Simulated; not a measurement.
Free-standing chains of the atoms of ZrS, named by their start (strip: triangular double chain, ladder: square double chain); atoms and period are relaxed, and energies count from relaxed bulk ZrS (Fm-3m, 17.87 Å³/atom, gap on the mesh 0.00 eV).

Level of theory: DFT PBE, scalar-relativistic, plane waves, PAW.

Plane waves to 420 eV, a k mesh through Γ of 1×1×14 on the computed 2-atom cell and Gaussian smearing (0.05 eV); collinear spin from starting moments 1.5 0.5 μB.

Start (linear chain):

```
CELL_PARAMETERS angstrom
9.00000 0.00000 0.00000
0.00000 9.30000 0.00000
0.00000 0.00000 4.70567
ATOMIC_POSITIONS crystal
Zr 0.50000 0.50000 0.00000
S 0.50000 0.50000 0.50000
```

What does the relaxation give?

The free energy falls by 48 meV/atom.

| Item | Value |
| --- | --- |
| excess energy (eV per host atom) | 2.071 |
| period (Å) | 4.867 |
| gap on the mesh (eV) | 0.29 |
| size of the moment (μB per cell) | 2.00 |

Relaxed structure:
```
CELL_PARAMETERS angstrom
9.00000 0.00000 0.00000
0.00000 9.30000 0.00000
0.00000 0.00000 4.86685
ATOMIC_POSITIONS crystal
Zr 0.50000 0.50000 0.00000
S 0.50000 0.50000 0.50000
```

Each run keeps its start's symmetry and one magnetic start, so lower states can exist.

It took 4.9 s on 2 threads of AMD EPYC 9R45 96-Core Processor (Zen 5) (shared host), peak memory 0.69 GiB.